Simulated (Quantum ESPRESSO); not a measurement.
# MoSe2 (P6_3/mmc) in Quantum ESPRESSO: equation of state

Aim: energy against volume of MoSe2 in PBE, for its equilibrium volume and stiffness.

Everything below comes from runs of Quantum ESPRESSO 7.5. Logs are shortened: lines on timing, memory, paths and dates and some standing lists are left out, and cuts for length are marked.

### Step 1. The structure

It takes space group P6_3/mmc (No. 194, hexagonal). Conventional cell: a = 3.288 Å, b = 3.288 Å, c = 12.900 Å, α = 90.00°, β = 90.00°, γ = 120.00°. Around Mo (site symmetry -6m2) lie 6 Se at 2.49 Å. Se (site symmetry 3m) has 3 Mo at 2.49 Å as nearest neighbours.

### Step 2. Single point, PBE, 18.92 Å³/atom

pw.in reads:

```
&CONTROL
  calculation = 'scf'
  prefix = 'pwscf'
  outdir = './tmp'
  pseudo_dir = './pseudo'
  tstress = .true.
  disk_io = 'nowf'
/
&SYSTEM
  ibrav = 0
  nat = 6
  ntyp = 2
  ecutwfc = 60
  ecutrho = 440
  nbnd = 36
  occupations = 'smearing'
  smearing = 'fd'
  degauss = 0.00367493
/
&ELECTRONS
  conv_thr = 1.2d-09
  electron_maxstep = 120
  mixing_beta = 0.5
/
ATOMIC_SPECIES
Mo    95.9500 Mo_ONCV_PBE-1.0.oncvpsp.upf
Se    78.9710 Se_pbe_v1.uspp.F.UPF
CELL_PARAMETERS angstrom
   3.2208791255    0.0000000000    0.0000000000
  -1.6104395627    2.7893631451    0.0000000000
   0.0000000000    0.0000000000   12.6366608024
ATOMIC_POSITIONS crystal
Mo     0.6666666667    0.3333333333    0.7500000000
Mo     0.3333333333    0.6666666667    0.2500000000
Se     0.6666666667    0.3333333333    0.3750000000
Se     0.3333333333    0.6666666667    0.8750000000
Se     0.6666666667    0.3333333333    0.1250000000
Se     0.3333333333    0.6666666667    0.6250000000
K_POINTS automatic
9 9 2 0 0 0
```

Potentials or basis: SSSP 1.3 efficiency PBE.

Command:

```console
$ OMP_NUM_THREADS=1 mpirun -n 2 pw.x -nk 2 -in pw.in > pw.out
```

pw.out:

```text
This program is part of the open-source Quantum ESPRESSO suite
     for quantum simulation of materials; please cite
[... 13 lines left out ...]
     --------------------
     sticks:   dense  smooth     PW     G-vecs:    dense   smooth      PW
     Sum        1135     595    187               119517    47883    7799

     Using Slab Decomposition

     bravais-lattice index     =            0
     lattice parameter (alat)  =       6.0866  a.u.
     unit-cell volume          =     766.1405 (a.u.)^3
     number of atoms/cell      =            6
     number of atomic types    =            2
     number of electrons       =        52.00
     number of Kohn-Sham states=           36
     kinetic-energy cutoff     =      60.0000  Ry
     charge density cutoff     =     440.0000  Ry
     scf convergence threshold =      1.2E-09
     mixing beta               =       0.5000
     number of iterations used =            8  plain     mixing
     Exchange-correlation= SLA  PW   PBE  PBE
                           (   1   4   3   4   0   0   0)

     celldm(1)=   6.086579  celldm(2)=   0.000000  celldm(3)=   0.000000
     celldm(4)=   0.000000  celldm(5)=   0.000000  celldm(6)=   0.000000

     crystal axes: (cart. coord. in units of alat)
               a(1) = (   1.000000   0.000000   0.000000 )
               a(2) = (  -0.500000   0.866025   0.000000 )
               a(3) = (   0.000000   0.000000   3.923358 )

     reciprocal axes: (cart. coord. in units 2 pi/alat)
               b(1) = (  1.000000  0.577350 -0.000000 )
               b(2) = (  0.000000  1.154701  0.000000 )
               b(3) = (  0.000000 -0.000000  0.254884 )

     PseudoPot. # 1 for Mo read from file:
     Mo_ONCV_PBE-1.0.oncvpsp.upf
     Pseudo is Norm-conserving, Zval = 14.0
     Generated using ONCVPSP code by D. R. Hamann
     Using radial grid of 1526 points,  6 beta functions with:
                l(1) =   0
                l(2) =   0
                l(3) =   1
                l(4) =   1
                l(5) =   2
                l(6) =   2

     PseudoPot. # 2 for Se read from file:
     Se_pbe_v1.uspp.F.UPF
     Pseudo is Ultrasoft + core correction, Zval =  6.0
     Generated by new atomic code, or converted to UPF format
     Using radial grid of  877 points,  6 beta functions with:
                l(1) =   0
                l(2) =   0
                l(3) =   1
                l(4) =   1
                l(5) =   2
                l(6) =   2
     Q(r) pseudized with  8 coefficients,  rinner =    1.300   1.300   1.300
                                                       1.300   1.300

     atomic species   valence    mass     pseudopotential
     Mo               14.00    95.95000     Mo( 1.00)
     Se                6.00    78.97100     Se( 1.00)

     24 Sym. Ops., with inversion, found (12 have fractional translation)

   Cartesian axes

     site n.     atom                  positions (alat units)
         1        Mo     tau(   1) = (   0.5000000   0.2886751   2.9425182  )
         2        Mo     tau(   2) = (  -0.0000000   0.5773503   0.9808394  )
         3        Se     tau(   3) = (   0.5000000   0.2886751   1.4712591  )
         4        Se     tau(   4) = (  -0.0000000   0.5773503   3.4329380  )
         5        Se     tau(   5) = (   0.5000000   0.2886751   0.4904197  )
         6        Se     tau(   6) = (  -0.0000000   0.5773503   2.4520985  )

     number of k points=    24  Fermi-Dirac smearing, width (Ry)=  0.0037
                       cart. coord. in units 2pi/alat
        k(    1) = (   0.0000000   0.0000000   0.0000000), wk =   0.0123457
        k(    2) = (   0.0000000   0.0000000  -0.1274419), wk =   0.0123457
        k(    3) = (   0.0000000   0.1283001   0.0000000), wk =   0.0740741
        k(    4) = (   0.0000000   0.1283001  -0.1274419), wk =   0.0740741
        k(    5) = (   0.0000000   0.2566001   0.0000000), wk =   0.0740741
        k(    6) = (   0.0000000   0.2566001  -0.1274419), wk =   0.0740741
[... 16 lines left out ...]
        k(   23) = (   0.3333333   0.5773503   0.0000000), wk =   0.0246914
        k(   24) = (   0.3333333   0.5773503  -0.1274419), wk =   0.0246914

     Dense  grid:   119517 G-vectors     FFT dimensions: (  45,  45, 160)

     Smooth grid:    47883 G-vectors     FFT dimensions: (  30,  30, 120)

     Initial potential from superposition of free atoms

     starting charge      51.9977, renormalised to      52.0000
     Starting wfcs are   36 randomized atomic wfcs

     Self-consistent Calculation

     iteration #  1     ecut=    60.00 Ry     beta= 0.50
     Davidson diagonalization with overlap
     ethr =  1.00E-02,  avg # of iterations =  3.5

     Threshold (ethr) on eigenvalues was too large:
     Diagonalizing with lowered threshold

     Davidson diagonalization with overlap
     ethr =  9.18E-04,  avg # of iterations =  1.0

     total energy              =    -448.71414044 Ry
[... 86 lines left out ...]
    14.6295  14.7366  18.2350  18.4190

          k = 0.0000 0.1283-0.1274 (  6026 PWs)   bands (ev):

   -49.4907 -49.4907 -23.7389 -23.7389 -23.5573 -23.5573 -23.5240 -23.5240
    -3.4549  -3.4549  -2.1839  -2.1839   5.3292   5.3292   8.1555   8.1555
     8.6661   8.6661   8.7782   8.7782   9.4818   9.4818  10.0479  10.0479
    11.3796  11.3796  13.9810  13.9810  14.2509  14.2509  14.4629  14.4629
    14.7142  14.7142  18.3439  18.3439

          k = 0.0000 0.2566 0.0000 (  6041 PWs)   bands (ev):

   -49.4805 -49.4805 -23.7148 -23.7147 -23.6643 -23.6643 -23.5480 -23.5480
    -3.0333  -2.7900  -2.1320  -1.7828   5.3720   6.3211   7.2467   7.2698
     7.4557   7.9939   8.8459   8.9113   9.2802   9.3320   9.6995  10.3586
    10.5727  10.6228  13.0994  13.7709  13.7857  13.9704  14.0342  14.4689
    15.0990  15.3735  19.1058  19.5972

          k = 0.0000 0.2566-0.1274 (  6046 PWs)   bands (ev):

   -49.4805 -49.4805 -23.7148 -23.7148 -23.6643 -23.6643 -23.5480 -23.5480
    -2.9321  -2.9321  -1.9380  -1.9380   5.7439   5.7439   7.2841   7.2841
     7.8342   7.8342   8.8764   8.8764   9.3082   9.3082   9.9572   9.9572
    10.6011  10.6011  13.4327  13.4327  13.8890  13.8890  14.2655  14.2655
    15.2500  15.2500  19.2951  19.2951

          k = 0.0000 0.3849 0.0000 (  6025 PWs)   bands (ev):

   -49.4688 -49.4688 -23.7837 -23.7837 -23.6872 -23.6872 -23.5752 -23.5752
    -2.3165  -2.1132  -1.7644  -1.5160   5.4250   5.8356   6.5014   6.7327
     6.8983   7.4042   8.2976   8.3738   9.2862   9.8924   9.9006   9.9246
    10.0107  10.1540  13.0798  13.3358  13.5256  13.9003  14.2459  15.3427
    15.4338  15.8629  18.2740  18.9393

          k = 0.0000 0.3849-0.1274 (  6016 PWs)   bands (ev):

   -49.4688 -49.4688 -23.7837 -23.7837 -23.6872 -23.6872 -23.5752 -23.5752
    -2.2356  -2.2356  -1.6196  -1.6196   5.6083   5.6083   6.5588   6.5588
     7.2400   7.2400   8.3343   8.3343   9.4992   9.4992   9.9529   9.9529
    10.1082  10.1082  13.4221  13.4221  13.4255  13.4255  14.8383  14.8383
    15.6540  15.6540  18.3033  18.3033

          k = 0.0000 0.5132 0.0000 (  5999 PWs)   bands (ev):

   -49.4612 -49.4612 -23.8603 -23.8603 -23.6692 -23.6691 -23.5928 -23.5928
    -1.7294  -1.6016  -1.4651  -1.3370   4.9160   5.2177   5.9622   6.1823
     6.6053   7.2924   7.9912   8.0726   9.1551   9.4959  10.1736  10.2819
    10.3879  10.4867  13.2185  13.2926  13.5068  13.9113  14.6181  15.5623
    15.8519  16.0869  16.8862  17.4270
[... 75 lines left out ...]
   -49.4637 -49.4637 -23.7908 -23.7907 -23.6751 -23.6751 -23.6333 -23.6333
    -1.9626  -1.7905  -1.5712  -1.3737   5.5757   5.8781   6.3215   6.4743
     7.2246   7.3161   7.4982   8.0447   8.4724   8.5556   9.7804   9.9868
    10.4222  10.5065  12.7444  13.6104  13.6561  13.6883  13.8528  14.5897
    15.4292  16.4622  18.7183  19.0944

          k = 0.2222 0.3849-0.1274 (  5994 PWs)   bands (ev):

   -49.4637 -49.4637 -23.7908 -23.7908 -23.6751 -23.6751 -23.6333 -23.6333
    -1.8963  -1.8963  -1.4527  -1.4527   5.7199   5.7199   6.3984   6.3984
     7.1532   7.1532   7.9491   7.9491   8.4855   8.4855   9.8309   9.8309
    10.4684  10.4684  13.1177  13.1177  13.6363  13.6363  14.3115  14.3115
    15.9060  15.9060  19.0777  19.0777

          k = 0.2222 0.5132 0.0000 (  5979 PWs)   bands (ev):

   -49.4578 -49.4578 -23.8189 -23.8189 -23.6782 -23.6781 -23.6613 -23.6613
    -1.4824  -1.3940  -1.3088  -1.2191   5.5407   5.6826   5.7581   5.8116
     6.9776   7.4096   7.5602   7.8863   8.0665   8.2354   9.1844   9.5966
    10.7091  10.8990  12.9665  13.1720  13.7707  14.0065  14.3587  14.7856
    15.5779  16.4663  17.6088  18.1547

          k = 0.2222 0.5132-0.1274 (  5996 PWs)   bands (ev):

   -49.4578 -49.4578 -23.8189 -23.8189 -23.6782 -23.6782 -23.6613 -23.6613
    -1.4489  -1.4489  -1.2532  -1.2532   5.6249   5.6249   5.7732   5.7732
     7.0732   7.0732   7.8119   7.8119   8.2370   8.2370   9.3131   9.3131
    10.8042  10.8042  13.0808  13.0808  13.9922  13.9922  14.4317  14.4317
    15.9366  15.9366  18.1431  18.1431

          k = 0.3333 0.5774 0.0000 (  5982 PWs)   bands (ev):

   -49.4558 -49.4558 -23.7880 -23.7880 -23.7350 -23.7350 -23.6565 -23.6565
    -1.2841  -1.2841  -1.1795  -1.1795   5.4135   5.5929   6.1823   6.1823
     6.6264   6.9012   7.5446   7.5446   7.8920   7.8920   9.2094   9.2094
    10.9831  11.1935  12.6921  12.6921  13.4869  14.6448  14.6448  14.6530
    16.2042  16.2042  17.1716  18.6171

          k = 0.3333 0.5774-0.1274 (  6000 PWs)   bands (ev):

   -49.4558 -49.4558 -23.7880 -23.7880 -23.7350 -23.7350 -23.6565 -23.6565
    -1.2840  -1.2840  -1.1795  -1.1795   5.4942   5.4942   6.2133   6.2133
     6.7723   6.7723   7.2863   7.2863   8.2720   8.2720   9.0414   9.0414
    11.0748  11.0748  12.6944  12.6944  14.0014  14.0015  14.7047  14.7047
    16.0869  16.0869  18.1088  18.1088

     the Fermi energy is    12.1786 ev

!    total energy              =    -448.94165040 Ry
     estimated scf accuracy    <          1.2E-09 Ry
     smearing contrib. (-TS)   =      -0.00000054 Ry
     internal energy E=F+TS    =    -448.94164986 Ry

     The total energy is F=E-TS. E is the sum of the following terms:
     one-electron contribution =    -180.02818208 Ry
     hartree contribution      =     113.56644033 Ry
     xc contribution           =    -150.82050325 Ry
     ewald contribution        =    -231.65940486 Ry

     convergence has been achieved in  10 iterations

     Computing stress (Cartesian axis) and pressure

          total   stress  (Ry/bohr**3)                   (kbar)     P=      185.40
   0.00109040  -0.00000000   0.00000000          160.40       -0.00        0.00
  -0.00000000   0.00109040   0.00000000           -0.00      160.40        0.00
   0.00000000   0.00000000   0.00160015            0.00        0.00      235.39

=------------------------------------------------------------------------------=
   JOB DONE.
=------------------------------------------------------------------------------=
```

It took 26 s on 2 MPI ranks of AMD EPYC 9R45 (Zen 5), shared host; peak memory 0.66 GiB.

Results:

```
Free energy            : -6108.1623 eV
Pressure               : 18.5 GPa
Band gap on the k mesh : 0.89 eV, indirect (least direct gap 1.50 eV)
```

Caveat: an odd mesh through Γ misses points on the zone boundary, where band edges often lie; this functional lacks dispersion, which binds the layers, so the pressure and a relaxed spacing across them are unreliable.

### Step 3. Single point, PBE, 19.32 Å³/atom

Changes to pw.in since step 2:

```diff
@@ -28,5 +28,5 @@
 CELL_PARAMETERS angstrom
-   3.2208791255    0.0000000000    0.0000000000
-  -1.6104395627    2.7893631451    0.0000000000
-   0.0000000000    0.0000000000   12.6366608024
+   3.2435621202    0.0000000000    0.0000000000
+  -1.6217810601    2.8090071948    0.0000000000
+   0.0000000000    0.0000000000   12.7256543035
 ATOMIC_POSITIONS crystal
```

Potentials or basis: SSSP 1.3 efficiency PBE.

Command:

```console
$ OMP_NUM_THREADS=1 mpirun -n 2 pw.x -nk 2 -in pw.in > pw.out
```

Run time: 35 s. Hardware: 2 MPI ranks of AMD EPYC 9R45 (Zen 5), shared host; peak memory 0.68 GiB.

It converged, with:

```
Free energy            : -6108.4125 eV
Pressure               : 14.6 GPa
Band gap on the k mesh : 0.89 eV, indirect (least direct gap 1.46 eV)
```

Caveat: an odd mesh through Γ misses points on the zone boundary, where band edges often lie; this functional lacks dispersion, which binds the layers, so the pressure and a relaxed spacing across them are unreliable.

### Step 4. Single point, PBE, 19.73 Å³/atom

Changes to pw.in since step 3:

```diff
@@ -28,5 +28,5 @@
 CELL_PARAMETERS angstrom
-   3.2435621202    0.0000000000    0.0000000000
-  -1.6217810601    2.8090071948    0.0000000000
-   0.0000000000    0.0000000000   12.7256543035
+   3.2659322210    0.0000000000    0.0000000000
+  -1.6329661105    2.8283802704    0.0000000000
+   0.0000000000    0.0000000000   12.8134202101
 ATOMIC_POSITIONS crystal
```

Command:

```console
$ OMP_NUM_THREADS=1 mpirun -n 2 pw.x -nk 2 -in pw.in > pw.out
```

Run time: 36 s. Hardware: 2 MPI ranks of AMD EPYC 9R45 (Zen 5), shared host; peak memory 0.7 GiB.

The run converged. Its results:

```
Free energy            : -6108.6067 eV
Pressure               : 11.1 GPa
Band gap on the k mesh : 0.89 eV, indirect (least direct gap 1.42 eV)
```

Caveat: an odd mesh through Γ misses points on the zone boundary, where band edges often lie; this functional lacks dispersion, which binds the layers, so the pressure and a relaxed spacing across them are unreliable.

### Step 5. Single point, PBE, 20.13 Å³/atom

Changes to pw.in since step 4:

```diff
@@ -28,5 +28,5 @@
 CELL_PARAMETERS angstrom
-   3.2659322210    0.0000000000    0.0000000000
-  -1.6329661105    2.8283802704    0.0000000000
-   0.0000000000    0.0000000000   12.8134202101
+   3.2880000000    0.0000000000    0.0000000000
+  -1.6440000000    2.8474915276    0.0000000000
+   0.0000000000    0.0000000000   12.9000000000
 ATOMIC_POSITIONS crystal
```

Command:

```console
$ OMP_NUM_THREADS=1 mpirun -n 2 pw.x -nk 2 -in pw.in > pw.out
```

It took 32 s on 2 MPI ranks of AMD EPYC 9R45 (Zen 5), shared host; peak memory 0.7 GiB.

The run converged. Its results:

- Free energy: -6108.7504 eV
- Pressure: 7.9 GPa
- Band gap on the k mesh: 0.89 eV, indirect (least direct gap 1.38 eV)

Caveat: an odd mesh through Γ misses points on the zone boundary, where band edges often lie; this functional lacks dispersion, which binds the layers, so the pressure and a relaxed spacing across them are unreliable.

### Step 6. Single point, PBE, 20.53 Å³/atom

Changes to pw.in since step 5:

```diff
@@ -28,5 +28,5 @@
 CELL_PARAMETERS angstrom
-   3.2880000000    0.0000000000    0.0000000000
-  -1.6440000000    2.8474915276    0.0000000000
-   0.0000000000    0.0000000000   12.9000000000
+   3.3097754690    0.0000000000    0.0000000000
+  -1.6548877345    2.8663496370    0.0000000000
+   0.0000000000    0.0000000000   12.9854329533
 ATOMIC_POSITIONS crystal
```

Potentials or basis: SSSP 1.3 efficiency PBE.

Command:

```console
$ OMP_NUM_THREADS=1 mpirun -n 2 pw.x -nk 2 -in pw.in > pw.out
```

Wall time 32 s (2 MPI ranks of AMD EPYC 9R45 (Zen 5), shared host); peak memory 0.72 GiB.

It converged, with:

```yaml
Free_energy: -6108.8488 eV
Pressure: 5.1 GPa
Band_gap_on_the_k_mesh: 0.89 eV, indirect (least direct gap 1.35 eV)
```

Caveat: an odd mesh through Γ misses points on the zone boundary, where band edges often lie; this functional lacks dispersion, which binds the layers, so the pressure and a relaxed spacing across them are unreliable.

### Step 7. Single point, PBE, 20.93 Å³/atom

Changes to pw.in since step 6:

```diff
@@ -28,5 +28,5 @@
 CELL_PARAMETERS angstrom
-   3.3097754690    0.0000000000    0.0000000000
-  -1.6548877345    2.8663496370    0.0000000000
-   0.0000000000    0.0000000000   12.9854329533
+   3.3312681198    0.0000000000    0.0000000000
+  -1.6656340599    2.8849628185    0.0000000000
+   0.0000000000    0.0000000000   13.0697563093
 ATOMIC_POSITIONS crystal
```

Command:

```console
$ OMP_NUM_THREADS=1 mpirun -n 2 pw.x -nk 2 -in pw.in > pw.out
```

Wall time 37 s (2 MPI ranks of AMD EPYC 9R45 (Zen 5), shared host); peak memory 0.72 GiB.

Results (log left out):

```yaml
Free_energy: -6108.9061 eV
Pressure: 2.5 GPa
Band_gap_on_the_k_mesh: 0.88 eV, indirect (least direct gap 1.31 eV)
```

Caveat: an odd mesh through Γ misses points on the zone boundary, where band edges often lie; this functional lacks dispersion, which binds the layers, so the pressure and a relaxed spacing across them are unreliable.

### Step 8. Single point, PBE, 21.34 Å³/atom

Changes to pw.in since step 7:

```diff
@@ -28,5 +28,5 @@
 CELL_PARAMETERS angstrom
-   3.3312681198    0.0000000000    0.0000000000
-  -1.6656340599    2.8849628185    0.0000000000
-   0.0000000000    0.0000000000   13.0697563093
+   3.3524869601    0.0000000000    0.0000000000
+  -1.6762434801    2.9033388733    0.0000000000
+   0.0000000000    0.0000000000   13.1530054092
 ATOMIC_POSITIONS crystal
```

Command:

```console
$ OMP_NUM_THREADS=1 mpirun -n 2 pw.x -nk 2 -in pw.in > pw.out
```

Run time: 34 s. Hardware: 2 MPI ranks of AMD EPYC 9R45 (Zen 5), shared host; peak memory 0.74 GiB.

The run converged. Its results:

- Free energy: -6108.9265 eV
- Pressure: 0.2 GPa
- Band gap on the k mesh: 0.88 eV, indirect (least direct gap 1.28 eV)

Caveat: an odd mesh through Γ misses points on the zone boundary, where band edges often lie; this functional lacks dispersion, which binds the layers, so the pressure and a relaxed spacing across them are unreliable.

### Step 9. Equation of state, PBE

Potentials or basis: SSSP 1.3 efficiency PBE.

This step only gathers the single runs of the series.

What came out:

| Quantity | Value |
| --- | --- |
| Equilibrium volume | 21.38 Å³/atom (rough: see the caveat) |
| Bulk modulus at fixed shape and positions | 116 GPa (rough) |

Energy against volume, from the lowest point:
```
volume (Å³/atom)  energy (meV/atom)
          18.922             127.37
          19.324              85.68
          19.727              53.31
          20.129              29.35
          20.532              12.96
          20.935               3.40
          21.337               0.00
```

Caveat: the minimum lies near or beyond the end of the volumes run; the cell was scaled at fixed shape and fractional positions, which overstates the stiffness of a crystal with free parameters, most of all of layers and chains; this functional lacks dispersion, which binds the layers, so the pressure and a relaxed spacing across them are unreliable.
